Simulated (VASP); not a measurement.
# PtSe2 in VASP: settings compared

Aim: see how the results for PtSe2 move with the level of theory and the settings. Levels: PBE+D3(BJ), LDA. Tasks: phonons, band structure.

All numbers are computed with VASP 6.6.1; they aren't measurements. Logs are shortened: lines on timing, memory, paths and dates and some standing lists are left out, and cuts for length are marked.

### 1 Starting point

The cell holds a slab with vacuum, 12 atoms: a = 3.751 Å, b = 3.751 Å, c = 35.717 Å, α = 90.00°, β = 90.00°, γ = 120.00°.

### 2 Phonons, PBE+D3(BJ)

POSCAR reads:

```
PtSe2
1.0
    3.7508620489     -0.0000000000      0.0000000000
   -1.8754310245      3.2483418167      0.0000000000
    0.0000000000      0.0000000000     35.7170000000
  Se              Pt
     8     4
Direct
     0.6666666699999979    0.3333333300000021    0.2580359747833714
     0.3333333300000021    0.6666666699999979    0.3306530985254617
     0.6666666699999979    0.3333333300000021    0.3956671747196684
     0.3333333300000021    0.6666666699999979    0.4680769232561581
     0.6666666699999979    0.3333333300000021    0.5319230767438421
     0.3333333300000021    0.6666666699999979    0.6043328252803316
     0.6666666699999979    0.3333333300000021    0.6693469014745386
     0.3333333300000021    0.6666666699999979    0.7419640252166287
     0.0000000000000000    0.0000000000000000    0.2948036457815689
     0.0000000000000000    0.0000000000000000    0.4318861377841324
     0.0000000000000000    1.0000000000000000    0.5681138622158672
     0.0000000000000000    0.0000000000000000    0.7051963542184309
```

INCAR.step1 reads:

```
PREC = Accurate
ENCUT = 600
EDIFF = 1E-8
ISMEAR = 0
SIGMA = 0.03
LREAL = F
LASPH = T
NELM = 80
ALGO = Normal
ISIF = 2
LWAVE = F
LCHARG = F
GGA = PE
IVDW = 12
LATTICE_CONSTRAINTS = .TRUE. .TRUE. .FALSE.
KPAR = 4
IBRION = 2
NSW = 40
EDIFFG = -0.002
```

INCAR.step2 reads:

```
PREC = Accurate
ENCUT = 600
EDIFF = 1E-8
ISMEAR = 0
SIGMA = 0.03
LREAL = F
LASPH = T
NELM = 80
ALGO = Normal
ISIF = 2
LWAVE = F
LCHARG = F
GGA = PE
IVDW = 12
LATTICE_CONSTRAINTS = .TRUE. .TRUE. .FALSE.
KPAR = 4
IBRION = 6
NFREE = 2
POTIM = 0.015
NSW = 1
```

KPOINTS reads:

```
regular mesh
0
Gamma
  9 9 1
```

Potentials or basis: VASP PAW PBE potentials, release 64 (Se, Pt).

Started as:

```bash
$ cat potpaw_PBE.64/Se/POTCAR potpaw_PBE.64/Pt/POTCAR > POTCAR
$ cp INCAR.step1 INCAR
$ mpirun -np 4 vasp_std > vasp.out
$ cp CONTCAR POSCAR
$ cp INCAR.step2 INCAR
$ mpirun -np 4 vasp_std > vasp.out
```

OUTCAR:

```text
PREC = Accurate
   ENCUT = 600
   EDIFF = 1E-8
   ISMEAR = 0
   LREAL = F
   LASPH = T
   NELM = 80
   ISIF = 2
   GGA = PE
   IVDW = 12
   IBRION = 6
   NFREE = 2
   POTIM = 0.015
   NSW = 1
 IVDW          = 12

 ion  position               nearest neighbor table
   1  0.667  0.333  0.258-   9 2.53   9 2.53   9 2.53
   2  0.333  0.667  0.331-   9 2.52   9 2.52   9 2.52
   3  0.667  0.333  0.396-  10 2.52  10 2.52  10 2.52
   4  0.333  0.667  0.468-  10 2.52  10 2.52  10 2.52
   5  0.667  0.333  0.532-  11 2.52  11 2.52  11 2.52
   6  0.333  0.667  0.604-  11 2.52  11 2.52  11 2.52
   7  0.667  0.333  0.669-  12 2.52  12 2.52  12 2.52
   8  0.333  0.667  0.742-  12 2.53  12 2.53  12 2.53
   9  0.000  0.000  0.295-   2 2.52   2 2.52   2 2.52   1 2.53   1 2.53   1 2.53
  10  0.000  0.000  0.432-   4 2.52   4 2.52   4 2.52   3 2.52   3 2.52   3 2.52
  11  0.000  0.000  0.568-   5 2.52   5 2.52   5 2.52   6 2.52   6 2.52   6 2.52
  12  0.000  0.000  0.705-   7 2.52   7 2.52   7 2.52   8 2.53   8 2.53   8 2.53

  LATTYP: Found a hexagonal cell.
 ALAT       =     3.7508620489
 C/A-ratio  =     9.5223443396

  Lattice vectors:

 A1 = (   3.7508620489,   0.0000000000,   0.0000000000)
 A2 = (  -1.8754310245,   3.2483418167,   0.0000000000)
 A3 = (   0.0000000000,   0.0000000000,  35.7170000000)

Analysis of symmetry for initial positions (statically):
=====================================================================
 Subroutine PRICEL returns:
 Original cell was already a primitive cell.

 Routine SETGRP: Setting up the symmetry group for a
 hexagonal supercell.

 Subroutine GETGRP returns: Found 12 space group operations
 (whereof 12 operations were pure point group operations)
 out of a pool of 24 trial point group operations.

The static configuration has the point symmetry D_3d.

Analysis of symmetry for dynamics (positions and initial velocities):
=====================================================================
 Subroutine PRICEL returns:
 Original cell was already a primitive cell.

 Routine SETGRP: Setting up the symmetry group for a
 hexagonal supercell.

 Subroutine GETGRP returns: Found 12 space group operations
 (whereof 12 operations were pure point group operations)
 out of a pool of 24 trial point group operations.

The dynamic configuration has the point symmetry D_3d.

 Subroutine INISYM returns: Found 12 space group operations
 (whereof 12 operations are pure point group operations),
 and found     1 'primitive' translations

----------------------------------------------------------------------------------------

                                     Primitive cell

  volume of cell :     435.1789

  direct lattice vectors                    reciprocal lattice vectors
     3.750862049  0.000000000  0.000000000     0.266605380  0.153924688  0.000000000
    -1.875431025  3.248341817  0.000000000     0.000000000  0.307849376  0.000000000
     0.000000000  0.000000000 35.717000000     0.000000000  0.000000000  0.027997872

  length of vectors
     3.750862049  3.750862046 35.717000000     0.307849375  0.307849376  0.027997872

  position of ions in fractional coordinates (direct lattice)
     0.666666670  0.333333330  0.258441476
     0.333333330  0.666666670  0.331047658
     0.666666670  0.333333330  0.395872599
     0.333333330  0.666666670  0.468260447
     0.666666670  0.333333330  0.531739553
     0.333333330  0.666666670  0.604127401
     0.666666670  0.333333330  0.668952342
     0.333333330  0.666666670  0.741558524
     0.000000000  0.000000000  0.295207667
     0.000000000  0.000000000  0.432085805
     0.000000000  0.000000000  0.567914195
     0.000000000  0.000000000  0.704792333

  ion indices of the primitive-cell ions
   primitive index   ion index
                 1           1
                 2           2
                 3           3
                 4           4
                 5           5
                 6           6
                 7           7
                 8           8
                 9           9
                10          10
                11          11
                12          12

----------------------------------------------------------------------------------------

 KPOINTS: regular mesh

Automatic generation of k-mesh.
 Grid dimensions read from file:
 generate k-points for:    9    9    1

 Generating k-lattice:

  Cartesian coordinates                     Fractional coordinates (reciprocal lattice)
     0.029622820  0.017102743  0.000000000     0.111111111  0.000000000  0.000000000
     0.000000000  0.034205486  0.000000000     0.000000000  0.111111111  0.000000000
     0.000000000  0.000000000  0.027997872     0.000000000  0.000000000  1.000000000

  Length of vectors
     0.034205486  0.034205486  0.027997872

  Shift w.r.t. Gamma in fractional coordinates (k-lattice)
     0.000000000  0.000000000  0.000000000

 Subroutine IBZKPT returns following result:
 ===========================================

 Found     12 irreducible k-points:

 Following reciprocal coordinates:
            Coordinates               Weight
  0.000000  0.000000  0.000000      1.000000
  0.111111 -0.000000  0.000000      6.000000
  0.222222 -0.000000  0.000000      6.000000
  0.333333  0.000000  0.000000      6.000000
  0.444444 -0.000000  0.000000      6.000000
  0.111111  0.111111  0.000000      6.000000
  0.222222  0.111111  0.000000     12.000000
  0.333333  0.111111  0.000000     12.000000
  0.444444  0.111111  0.000000      6.000000
  0.222222  0.222222  0.000000      6.000000
  0.333333  0.222222  0.000000     12.000000
  0.333333  0.333333  0.000000      2.000000
   k-points           NKPTS =     12   k-points in BZ     NKDIM =     12   number of bands    NBANDS=     52
   number of dos      NEDOS =    301   number of ions     NIONS =     12
   total plane-waves  NPLWV = 259200
   dimension x,y,z NGX =    30 NGY =   30 NGZ =  288
   dimension x,y,z NGXF=    60 NGYF=   60 NGZF=  576
   ions per type =               8   4
   NGX,Y,Z   is equivalent  to a cutoff of  13.30, 13.30, 13.41 a.u.
   NGXF,Y,Z  is equivalent  to a cutoff of  26.59, 26.59, 26.81 a.u.
 SYSTEM =  unknown system
   PREC   = accura    normal or accurate (medium, high low for compatibility)
   ISTART =      0    job   : 0-new  1-cont  2-samecut
   ICHARG =      2    charge: 1-file 2-atom 10-const
   ISPIN  =      1    spin polarized calculation?
   LNONCOLLINEAR =      F non collinear calculations
   LSORBIT =      F    spin-orbit coupling
   LASPH  =      T    aspherical Exc in radial PAW
   ENCUT  =  600.0 eV  44.10 Ry    6.64 a.u.   7.49  7.49 71.34*2*pi/ulx,y,z
   NELM   =     80;   NELMIN=  2; NELMDL=  0     # of ELM steps
   EDIFF  = 0.1E-07   stopping-criterion for ELM
   LREAL  =      F    real-space projection
   EDIFFG = 0.1E-06   stopping-criterion for IOM
   NSW    =    181    number of steps for IOM
   IBRION =      6    ionic relax: 0-MD 1-quasi-New 2-CG
   NFREE  =      2    steps in history (QN), initial steepest desc. (CG)
   ISIF   =      2    stress and relaxation
   ISYM   =      2    0-nonsym 1-usesym 2-fastsym
   POTIM  = 0.0150    time-step for ionic-motion
   TEBEG  =    0.0;   TEEND  =   0.0 temperature during run
   PSTRESS=    0.0 pullay stress
   NELECT =      88.0000    total number of electrons
   NUPDOWN=      -1.0000    fix difference up-down
   EMIN   =  10.00;   EMAX   =-10.00  energy-range for DOS
   EFERMI =   0.00;   METHOD = LEGACY
   ISMEAR =     0;   SIGMA  =   0.03  broadening in eV -4-tet -1-fermi 0-gaus
   EFERMI_NEDOS =   21; number of points for ismear=-14 and -15
   IALGO  =     38    algorithm
   IMIX   =      4    mixing-type and parameters
     AMIX     =   0.40;   BMIX     =  1.00
     AMIX_MAG =   1.60;   BMIX_MAG =  1.00
  volume/ion in A,a.u.               =      36.26       244.73
  Fermi-wavevector in a.u.,A,eV,Ry     =   0.960904  1.815844 12.562744  0.923336
  Thomas-Fermi vector in A             =   2.090229
   LORBIT       =      0    0 simple, 1 ext, 2 COOP (PROOUT), +10 PAW based schemes
   GGA     = PE    functional components
   LHFCALC =     F    Hartree Fock is set to
   AEXX    =    0.0000 exact exchange contribution
   IVDW    =    12    specifies the selected vdW correction
   LEPSILON=     F    determine dielectric tensor
   LRPA    =     F    only Hartree local field effects (RPA)
 finite differences with symmetry
 non-spin polarized calculation
 Gauss-broadening in eV      SIGMA  =   0.03
  energy-cutoff  :      600.00
  volume of cell :      435.18
 maximum number of plane-waves:     14629
 NGX is ok and might be reduce to    30
   NGX = 15   NGY = 15   NGZ =143

--------------------------------------- Ionic step        1  -------------------------------------------

 number of electron      88.0000008 magnetization

 Free energy of the ion-electron system (eV)
  ---------------------------------------------------
  ext. energy  EPLUGINS =         0.00000000
  ---------------------------------------------------
  free energy    TOTEN  =       -56.87325886 eV

  energy without entropy =      -56.87097483  energy(sigma->0) =      -56.87211684

------------------------ aborting loop because EDIFF is reached ----------------------------------------

 Edisp (eV)   -5.24074

 E8    (eV) :    -2.2905
[... 135 lines left out ...]
  FREE ENERGIE OF THE ION-ELECTRON SYSTEM (eV)
  ---------------------------------------------------
  free  energy   TOTEN  =       -62.1131499214 eV

  energy  without entropy=      -62.1108667752  energy(sigma->0) =      -62.11200835

[... ionic steps 4 to 22 ...]

--------------------------------------- Ionic step       23  -------------------------------------------

 number of electron      88.0000007 magnetization

------------------------ aborting loop because EDIFF is reached ----------------------------------------
[... 95 lines left out ...]
--------------------------------------- Ionic step       25  -------------------------------------------

 number of electron      88.0000007 magnetization

 Free energy of the ion-electron system (eV)
  ---------------------------------------------------
  ext. energy  EPLUGINS =         0.00000000
  ---------------------------------------------------
  free energy    TOTEN  =       -56.87163818 eV

  energy without entropy =      -56.86918546  energy(sigma->0) =      -56.87041182

 E-fermi :   1.5979     XC(G=0):  -6.2929

 val. band max:        1.5964796501   @ k =   0.3333   0.3333   0.0000
 cond. band min:       1.6074326220   @ k =   0.3333   0.3333   0.0000
 fundamental gap:      0.0109529719
 Fermi energy:         1.5979316030

 k-point     1 :       0.0000    0.0000    0.0000
  band No.  band energies     occupation
      1     -14.1245      2.00000
      2     -13.8815      2.00000
      3     -13.5799      2.00000
      4     -13.3221      2.00000
      5     -12.4379      2.00000
      6     -11.9342      2.00000
[... 692 lines left out ...]
  FREE ENERGIE OF THE ION-ELECTRON SYSTEM (eV)
  ---------------------------------------------------
  free  energy   TOTEN  =       -62.1122925595 eV

  energy  without entropy=      -62.1098398393  energy(sigma->0) =      -62.11106620

 INTERNAL STRAIN TENSORS FROM DISPLACED ATOMS
 ============================================

 INTERNAL STRAIN TENSOR FOR ION    1 for displacements in x,y,z  (eV/Angst):
          X           Y           Z          XY          YZ          ZX
  --------------------------------------------------------------------------------
  x     0.00000    -0.00000     0.00000    -5.68420    -0.00000    10.31633
  y    -5.68420     5.68420     0.00000    -0.00000    10.31631    -0.00000
  z    12.19980    12.19980    14.69477    -0.00000     0.00000    -0.00000
[... 8 lines left out ...]
 INTERNAL STRAIN TENSOR FOR ION   12 for displacements in x,y,z  (eV/Angst):
          X           Y           Z          XY          YZ          ZX
  --------------------------------------------------------------------------------
  x     0.00000    -0.00000     0.00000    -0.55014     0.00000    -0.51651
  y    -0.55014     0.55014     0.00000    -0.00000    -0.51651     0.00000
  z     0.86496     0.86496    -0.01792    -0.00000     0.00000     0.00000

 Eigenvectors and eigenvalues of the dynamical matrix
   1 f  =    6.905312 THz    43.387355 2PiTHz  230.336416 cm-1    28.558063 meV
   2 f  =    6.905312 THz    43.387355 2PiTHz  230.336416 cm-1    28.558063 meV
   3 f  =    6.758347 THz    42.463949 2PiTHz  225.434205 cm-1    27.950267 meV
   4 f  =    6.758347 THz    42.463949 2PiTHz  225.434205 cm-1    27.950267 meV
   5 f  =    6.747582 THz    42.396308 2PiTHz  225.075107 cm-1    27.905744 meV
   6 f  =    6.729082 THz    42.280068 2PiTHz  224.458011 cm-1    27.829234 meV
[... 25 lines left out ...]
  32 f  =    0.515985 THz     3.242028 2PiTHz   17.211400 cm-1     2.133941 meV
  33 f  =    0.515985 THz     3.242028 2PiTHz   17.211400 cm-1     2.133941 meV
  34 f/i=    0.000483 THz     0.003037 2PiTHz    0.016125 cm-1     0.001999 meV
  35 f/i=    0.000483 THz     0.003037 2PiTHz    0.016125 cm-1     0.001999 meV
  36 f/i=    0.001988 THz     0.012489 2PiTHz    0.066303 cm-1     0.008221 meV

 ELASTIC MODULI CONTR FROM IONIC RELAXATION (kBar)
 Direction    XX          YY          ZZ          XY          YZ          ZX
 --------------------------------------------------------------------------------
 XX        -518.1418   -262.9823   -493.1371      0.0000    236.0728     -0.0000
 YY        -262.9823   -518.1418   -493.1371      0.0000   -236.0728      0.0000
 ZZ        -493.1371   -493.1371   -624.4782      0.0000      0.0000     -0.0000
 XY           0.0000      0.0000      0.0000   -127.5797      0.0000    236.0732
 YZ         236.0728   -236.0728      0.0000      0.0000   -447.2531      0.0000
 ZX          -0.0000      0.0000     -0.0000    236.0732      0.0000   -447.2545
 --------------------------------------------------------------------------------
```

Run time: 2.7 h. Hardware: 4 MPI ranks of Intel Xeon Platinum 8259CL at 2.50GHz (Skylake/Cascade Lake), shared host; peak memory 1.5 GiB.

Results:

| Item | Value |
| --- | --- |
| Highest phonon frequency at Γ, LO-TO splitting left out | 230 cm⁻¹ |
| Dispersion energy per atom | -0.437 eV |

The path:
```
step  energy change (eV)  largest force (eV/Å)  pressure (GPa)  volume (Å³)
   1              0.0000                0.0049           -0.02       435.18
   2              0.0000                0.0038           -0.02       435.18
   3              0.0000                0.0098           -0.03       435.18
   4              0.0000                0.0096           -0.03       435.18
   5              0.0000                0.0089           -0.03       435.18
   6              0.0000                0.0077           -0.03       435.18
   7             -0.0001                0.0179           -0.03       435.18
   8             -0.0001                0.0177           -0.03       435.18
   9             -0.0001                0.0173           -0.03       435.18
  10             -0.0001                0.0165           -0.03       435.18
  11             -0.0001                0.0149           -0.02       435.18
  12             -0.0002                0.0118            0.00       435.18
  13             -0.0002                0.0059            0.02       435.18
  14             -0.0002                0.0086            0.01       435.18
  15             -0.0002                0.0042            0.01       435.18
  16             -0.0002                0.0075            0.01       435.18
  17             -0.0002                0.0143            0.01       435.18
  18             -0.0002                0.0093            0.01       435.18
  19             -0.0002                0.0065            0.01       435.18
  20             -0.0002                0.0042            0.01       435.18
  21             -0.0003                0.0090            0.01       435.18
  22             -0.0003                0.0072            0.01       435.18
  23             -0.0003                0.0029            0.01       435.18
  24             -0.0003                0.0016            0.01       435.18
```

Phonon frequencies in cm⁻¹ (negative: imaginary):
| q point | frequencies |
| --- | --- |
| (0.000, 0.000, 0.000) | 0 0 0 17 17 20 31 31 35 40 40 50 163 163 167 167 169 169 170 170 197 198 200 204 214 214 216 216 216 222 224 225 225 225 230 230 |

(Part 1 of 3 ends here.)
